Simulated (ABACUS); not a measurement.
# SiC (Moissanite 3C) (F-43m) in ABACUS: notebook

One crystal, SiC (Moissanite 3C), is run at these levels: SCAN, TPSS, revPBE; tasks: single point, relaxation of cell and atoms.

Everything below comes from runs of ABACUS 3.10.1. Logs are shortened: lines on timing, memory, paths and dates and some standing lists are left out, and cuts for length are marked.

**Measured values to compare with.**

From “Insight into the structural, elastic and electronic properties of a new orthorhombic 6O-SiC polytype”, 2020, pmc:7200658, for a bulk crystal of SiC: band gap 2.4 eV (indirect).

How close the calculation comes is told below.

## 1. Starting point

The structure is cubic, space group F-43m (No. 216). Conventional cell: a = 4.358 Å, b = 4.358 Å, c = 4.358 Å, α = 90.00°, β = 90.00°, γ = 90.00°. Around Si (site symmetry -43m) lie 4 C at 1.89 Å. C (site symmetry -43m) has 4 Si at 1.89 Å as nearest neighbours.

## 2. Single point, SCAN

Input file INPUT:

```
INPUT_PARAMETERS
suffix              SiC
calculation         scf
basis_type          lcao
pseudo_dir          ./
orbital_dir         ./
symmetry            1
dft_functional      scan
ecutwfc             100
pseudo_rcut         10
nspin               1
nbands              14
ks_solver           genelpa
smearing_method     fd
smearing_sigma      0.00367493
scf_thr             1e-07
scf_nmax            100
mixing_type         broyden
mixing_beta         0.7
cal_force           1
cal_stress          1
mixing_tau          1
out_mul             1
out_chg             1
```

Input file STRU:

```
ATOMIC_SPECIES
Si 28.0850 Si_ONCV_PBE-1.2.upf
C 12.0110 C_ONCV_PBE-1.2.upf

NUMERICAL_ORBITAL
Si_confined-atom_7au_2s2p1d.orb
C_confined-atom_6au_2s2p1d.orb

LATTICE_CONSTANT
1.8897261246

LATTICE_VECTORS
0.0000000000 2.1790000000 2.1790000000
2.1790000000 0.0000000000 2.1790000000
2.1790000000 2.1790000000 0.0000000000

ATOMIC_POSITIONS
Direct

Si
0.0
1
0.0000000000 0.0000000000 0.0000000000 1 1 1

C
0.0
1
0.7500000000 0.7500000000 0.7500000000 1 1 1
```

Input file KPT:

```
K_POINTS
0
Gamma
7 7 7 0 0 0
```

Potentials or basis: SG15 ONCV 1.2 PBE, DZP LCAO (the cutoffs set its grid).

On the command line:

```bash
OMP_NUM_THREADS=1 mpirun -np 4 abacus > log
```

running log:

```text
ABACUS v3.10.1

               Atomic-orbital Based Ab-initio Computation at UStc

 ------------------------------------------------------------------------------------

 READING GENERAL INFORMATION
                           global_out_dir = OUT.SiC/
                           global_in_card = INPUT
                               pseudo_dir = ./
                              orbital_dir = ./
                                    DSIZE = 4
                                    GSIZE = 1

 READING UNITCELL INFORMATION
                                    ntype = 2
                  lattice constant (Bohr) = 1.88973
              lattice constant (Angstrom) = 1

 READING ATOM TYPE 1
                               atom label = Si
                      L=0, number of zeta = 2
                      L=1, number of zeta = 2
                      L=2, number of zeta = 1
             number of atom for this type = 1

 READING ATOM TYPE 2
                               atom label = C
                      L=0, number of zeta = 2
                      L=1, number of zeta = 2
                      L=2, number of zeta = 1
             number of atom for this type = 1

                        TOTAL ATOM NUMBER = 2
DIRECT COORDINATES
    atom                   x                   y                   z     mag                  vx                  vy                  vz
taud_Si1            0.0000000000        0.0000000000        0.0000000000  0.0000        0.0000000000        0.0000000000        0.0000000000
taud_C1            0.7500000000        0.7500000000        0.7500000000  0.0000        0.0000000000        0.0000000000        0.0000000000

                          Volume (Bohr^3) = 139.636
                             Volume (A^3) = 20.6919

 Lattice vectors: (Cartesian coordinate: in unit of a_0)
                   +0              +2.179              +2.179
               +2.179                  +0              +2.179
               +2.179              +2.179                  +0
 Reciprocal vectors: (Cartesian coordinate: in unit of 2 pi/a_0)
            -0.229463           +0.229463           +0.229463
            +0.229463           -0.229463           +0.229463
            +0.229463           +0.229463           -0.229463
 The esolver type has been set to : ksdft_lcao

                PAO radial cut off (Bohr) = 10

 Read in pseudopotential file is Si_ONCV_PBE-1.2.upf
                     pseudopotential type = NC
          exchange-correlation functional = PBE
                 nonlocal core correction = 0
                        valence electrons = 4
                                     lmax = 1
                           number of zeta = 0
                     number of projectors = 4
                           L of projector = 0
                           L of projector = 0
                           L of projector = 1
                           L of projector = 1
 XC functional updated to : scan
          exchange-correlation functional = SCAN
                PAO radial cut off (Bohr) = 10

 Read in pseudopotential file is C_ONCV_PBE-1.2.upf
                     pseudopotential type = NC
          exchange-correlation functional = PBE
                 nonlocal core correction = 0
                        valence electrons = 4
                                     lmax = 1
                           number of zeta = 0
                     number of projectors = 4
                           L of projector = 0
                           L of projector = 0
                           L of projector = 1
                           L of projector = 1
 XC functional updated to : scan
          exchange-correlation functional = SCAN
     initial pseudo atomic orbital number = 0

 SETUP THE ELECTRONS NUMBER
            electron number of element Si = 4
      total electron number of element Si = 4
             electron number of element C = 4
       total electron number of element C = 4
            AUTOSET number of electrons:  = 8
                           occupied bands = 4
                                   NLOCAL = 26
                                   NBANDS = 14
                                   NBANDS = 14
                                   NLOCAL = 26

 SETUP THE PLANE WAVE BASIS
 energy cutoff for charge/potential (unit:Ry) = 400
            fft grid for charge/potential = [ 40, 40, 40 ]
                        fft grid division = [ 5, 5, 5 ]
        big fft grid for charge/potential = [ 8, 8, 8 ]
                                     nbxx = 128
                                     nrxx = 16000

 SETUP PLANE WAVES FOR CHARGE/POTENTIAL
                    number of plane waves = 18883
                         number of sticks = 931

 PARALLEL PW FOR CHARGE/POTENTIAL
     PROC   COLUMNS(POT)             PW
        1            233           4721
        2            232           4721
        3            233           4721
        4            233           4720
 --------------- sum -------------------
[... 32 lines left out ...]
                                  BRAVAIS = FACE CENTERED CUBIC
                       LATTICE CONSTANT A = 4.358
Original cell was already a primitive cell.
                        ROTATION MATRICES = 48
              PURE POINT GROUP OPERATIONS = 24
                   SPACE GROUP OPERATIONS = 24
                                       C2 = 3
                                       C3 = 8
                                       C4 = 0
                                       C6 = 0
                                       S1 = 6
                                       S3 = 0
                                       S4 = 6
                                       S6 = 0
                              POINT GROUP = T_d
                                       C2 = 3
                                       C3 = 8
                                       C4 = 0
                                       C6 = 0
                                       S1 = 6
                                       S3 = 0
                                       S4 = 6
                                       S6 = 0
               POINT GROUP IN SPACE GROUP = T_d

 SETUP K-POINTS
                                    nspin = 1
                   Input type of k points = Monkhorst-Pack(Gamma)
                                   nkstot = 343
                       right hand lattice = 1
(for reciprocal lattice: )
                             BRAVAIS TYPE = 2
                     BRAVAIS LATTICE NAME = 02. Cubic I (body-centered)
                                    ibrav = 2
                       right hand lattice = 1
(for k-lattice: )
                             BRAVAIS TYPE = 2
                     BRAVAIS LATTICE NAME = 02. Cubic I (body-centered)
                                    ibrav = 2
                       right hand lattice = 1
                        ROTATION MATRICES = 48
                               nkstot_ibz = 20
K-POINTS REDUCTION ACCORDING TO SYMMETRY
     IBZ    DIRECT_X    DIRECT_Y    DIRECT_Z  WEIGHT  ibz2bz
       1  0.00000000  0.00000000  0.00000000  0.0029       0
       2  0.14285714  0.14285714  0.14285714  0.0233       1
       3  0.28571429  0.28571429  0.28571429  0.0233       2
       4  0.42857143  0.42857143  0.42857143  0.0233       3
       5  0.14285714  0.14285714  0.00000000  0.0175       8
       6  0.28571429  0.14285714  0.28571429  0.0700       9
[... 12 lines left out ...]
      19 -0.42857143  0.42857143  0.14285714  0.0700      74
      20 -0.28571429  0.42857143  0.28571429  0.0700      75

                               nkstot now = 20
[... K-POINTS DIRECT COORDINATES: 20 rows ...]

           k-point number in this process = 20
       minimum distributed K point number = 20
[... stars of the k points ...]

[... K-POINTS CARTESIAN COORDINATES: 20 rows ...]

[... K-POINTS DIRECT COORDINATES: 20 rows ...]

 SETUP PLANE WAVES FOR WAVE FUNCTIONS
     energy cutoff for wavefunc (unit:Ry) = 100
              fft grid for wave functions = [ 40, 40, 40 ]
                    number of plane waves = 3215
                         number of sticks = 295

 PARALLEL PW FOR WAVE FUNCTIONS
     PROC   COLUMNS(POT)             PW
        1             73            804
        2             74            804
        3             74            803
        4             74            804
 --------------- sum -------------------
        4            295           3215

 SET NONLOCAL PSEUDOPOTENTIAL PROJECTORS
 SET NONLOCAL PSEUDOPOTENTIAL PROJECTORS
 max number of nonlocal projetors among all species is 4

 -------------------------------------------
 SELF-CONSISTENT
 -------------------------------------------

 SETUP SEARCHING RADIUS FOR PROGRAM TO SEARCH ADJACENT ATOMS
                  longest orb rcut (Bohr) = 7
   longest nonlocal projector rcut (Bohr) = 3.64
                     search radius (Bohr) = 21.3
              searching radius is (Bohr)) = 21.3
         searching radius unit is (Bohr)) = 1.89
                         PeriodicBoundary = 1
                        Radius(unit:lat0) = 11.3
                                   glayer = [ 6, 6, 6 ]
                             glayer_minus = [ 5, 5, 5 ]

Find the coordinate range of the input atom(unit:lat0).
                                  min_tau = [ -21.8, -21.8, -21.8 ]
                                  max_tau = [ 25.1, 25.1, 25.1 ]
                                BoxNumber = [ 11, 11, 11 ]

 SETUP EXTENDED REAL SPACE GRID FOR GRID INTEGRATION
                          real space grid = [ 40, 40, 40 ]
                 big cell numbers in grid = [ 8, 8, 8 ]
             meshcell numbers in big cell = [ 5, 5, 5 ]
                        extended fft grid = [ 12, 12, 12 ]
                dimension of extened grid = [ 33, 33, 33 ]
                            UnitCellTotal = 125
              Atom number in sub-FFT-grid = 2
    Local orbitals number in sub-FFT-grid = 26
                                ParaV.nnr = 34629
                                 init_chg = atomic

 LCAO ALGORITHM --------------- ION=   1  ELEC=   1--------------------------------

 Density error is 0.255581605438
----------------------------------------------------------
     Energy           Rydberg                 eV
----------------------------------------------------------
 E_KohnSham     -19.1739074286       -260.8743939535
 E_Harris       -18.0604385321       -245.7248724149
 E_Fermi        0.7157792295         9.7386760316
----------------------------------------------------------
[... 80 lines left out ...]
 Density error is 5.01113454796e-08
----------------------------------------------------------
     Energy           Rydberg                 eV
----------------------------------------------------------
 E_KohnSham     -19.2825426612       -262.3524521210
 E_KS(sigma->0) -19.2825426612       -262.3524521209
 E_Harris       -19.2825427466       -262.3524532825
 E_band         1.8406420545         25.0432199201
 E_one_elec     5.3920489239         73.3625892593
 E_Hartree      2.3360451547         31.7835248897
 E_xc           -6.0794149703        -82.7146841028
 E_Ewald        -20.9312217695       -284.7838821670
 E_entropy(-TS) -0.0000000000        -0.0000000002
 E_descf        0.0000000000         0.0000000000
 E_exx          0.0000000000         0.0000000000
 E_Fermi        0.7612725345         10.3576441999
----------------------------------------------------------

 charge density convergence is achieved
 final etot is -262.35245212 eV
 EFERMI = 10.3576442 eV

 STATE ENERGY(eV) AND OCCUPATIONS    NSPIN == 1
 1/20 kpoint (Cartesian) = 0.0000 0.0000 0.0000 (603 pws)
       1       -6.89345     0.00583090
       2        9.39041     0.00583090
       3        9.39041     0.00583090
       4        9.39041     0.00583090
       5        16.8610    1.89793e-59
       6        17.1555    5.25418e-62
       7        17.1555    5.25418e-62
       8        17.1555    5.25418e-62
       9        24.8021        0.00000
      10        24.8021        0.00000
      11        27.7090        0.00000
      12        30.1040        0.00000
      13        30.1040        0.00000
      14        30.1040        0.00000
[... 66 lines left out ...]
       1       -5.44484       0.139942
       2        5.18744       0.139942
       3        7.84025       0.139942
       4        8.01428       0.139942
       5        15.2807    2.42319e-44
       6        17.9812    8.48059e-68
       7        18.8657    1.76127e-75
       8        19.4316    2.14192e-80
       9        22.5835        0.00000
      10        25.8928        0.00000
      11        29.8419        0.00000
      12        32.8950        0.00000
      13        33.5937        0.00000
      14        36.4226        0.00000

[... levels at 14 further k points ...]

 correction force for each atom along direction 1 is 0.0118935
 correction force for each atom along direction 2 is 0.0196008
 correction force for each atom along direction 3 is 0.0175698
------------------------------------------------------------------------------------------
 TOTAL-FORCE (eV/Angstrom)
------------------------------------------------------------------------------------------
                       Si1         0.0000000000         0.0000000000         0.0000000000
                        C1         0.0000000000         0.0000000000         0.0000000000
------------------------------------------------------------------------------------------

----------------------------------------------------------------
 TOTAL-STRESS (KBAR)
----------------------------------------------------------------
        56.7172082932        -0.0000000000        -0.0000000000
         0.0000000000        56.7172082932        -0.0000000000
         0.0000000000         0.0000000000        56.7172082932
----------------------------------------------------------------
 TOTAL-PRESSURE: 56.717208 KBAR

 --------------------------------------------
 !FINAL_ETOT_IS -262.3524521210112539 eV
 --------------------------------------------
```

Run time: 11 s. Hardware: 4 MPI ranks of Intel Xeon Platinum 8488C (Sapphire Rapids), shared host; peak memory 0.4 GiB.

What came out:

| Item | Value |
| --- | --- |
| Free energy | -262.3525 eV |
| Pressure | 5.7 GPa |
| Band gap on the k mesh | 1.94 eV, indirect (least direct gap 5.18 eV) |
| Mulliken charges | Si +0.26; C -0.26 e |

Levels at points of the mesh, in eV from the valence-band top:
| k point | band 1 | band 2 | band 3 | band 4 | band 5 | band 6 | band 7 | band 8 |
| --- | --- | --- | --- | --- | --- | --- | --- | --- |
| (0.00, 0.00, 0.00) | -16.28 | 0.00 | 0.00 | 0.00 | 7.47 | 7.77 | 7.77 | 7.77 |

Caveat: the atomic orbitals were generated for these runs and aren't a published set; Mulliken charges move with the basis; the potentials were made for another functional, which shifts forces and pressure; an odd mesh through Γ misses points on the zone boundary, where band edges often lie; the basis of atomic orbitals isn't converged, which shifts pressures, moduli and gaps.

## 3. Relaxation of cell and atoms, SCAN

INPUT, as its differences from that of step 2:

```diff
@@ -2,3 +2,3 @@
 suffix              SiC
-calculation         scf
+calculation         cell-relax
 basis_type          lcao
@@ -6,2 +6,3 @@
 orbital_dir         ./
+latname             fcc
 symmetry            1
@@ -11,3 +12,3 @@
 nspin               1
-nbands              14
+nbands              8
 ks_solver           genelpa
@@ -23,2 +24,6 @@
 out_mul             1
-out_chg             1
+relax_nmax          60
+force_thr_ev        0.02
+relax_method        cg
+out_stru            1
+stress_thr          0.5
```

Input file STRU:

```
ATOMIC_SPECIES
Si 28.0850 Si_ONCV_PBE-1.2.upf
C 12.0110 C_ONCV_PBE-1.2.upf

NUMERICAL_ORBITAL
Si_confined-atom_7au_2s2p1d.orb
C_confined-atom_6au_2s2p1d.orb

LATTICE_CONSTANT
8.2354264511

ATOMIC_POSITIONS
Direct

Si
0.0
1
0.0000000000 0.0000000000 0.0000000000 1 1 1

C
0.0
1
0.2500000000 0.2500000000 0.2500000000 1 1 1
```

KPT is that of step 2.

Potentials or basis: SG15 ONCV 1.2 PBE, DZP LCAO (the cutoffs set its grid).

On the command line:

```bash
OMP_NUM_THREADS=1 mpirun -np 4 abacus > log
```

Wall time 26 s (4 MPI ranks of Intel Xeon Platinum 8488C (Sapphire Rapids), shared host); peak memory 0.36 GiB.

Results (log left out):

```yaml
Free_energy: -262.3618 eV
Relaxed_volume: 10.62 Å³/atom
Relaxed_cell: a = 3.108 Å, b = 3.108 Å, c = 3.108 Å, α = 60.00°, β = 60.00°, γ = 60.00°
Space_group_after_relaxing_to_0.05_Å: F-43m (No. 216)
Energy_gained_by_relaxing: 4.7 meV/atom
Ionic_steps: 3
Pressure_after_relaxing: 0.0 GPa
Mulliken_charges: Si +0.25; C -0.25 e
```

The path:
```
step  energy change (eV)  largest force (eV/Å)  pressure (GPa)  volume (Å³)
   1              0.0000                0.0000            5.67        20.69
   2              0.0018                0.0000           -5.70        21.85
   3             -0.0094                0.0000           -0.03        21.24
```

Final structure:
```yaml
crystal:
  lattice:
    - [-2.19793, 0.00000, 2.19793]
    - [0.00000, 2.19793, 2.19793]
    - [-2.19793, 2.19793, 0.00000]
  atoms:
    - { symbol: Si, position: [0.00000, 0.00000, 0.00000] }
    - { symbol: C, position: [0.25000, 0.25000, 0.25000] }
```

Caveat: the atomic orbitals were generated for these runs and aren't a published set; Mulliken charges move with the basis; the potentials were made for another functional, which shifts forces and pressure; the basis of atomic orbitals isn't converged, which shifts pressures, moduli and gaps.

[end of part 1 of 3]
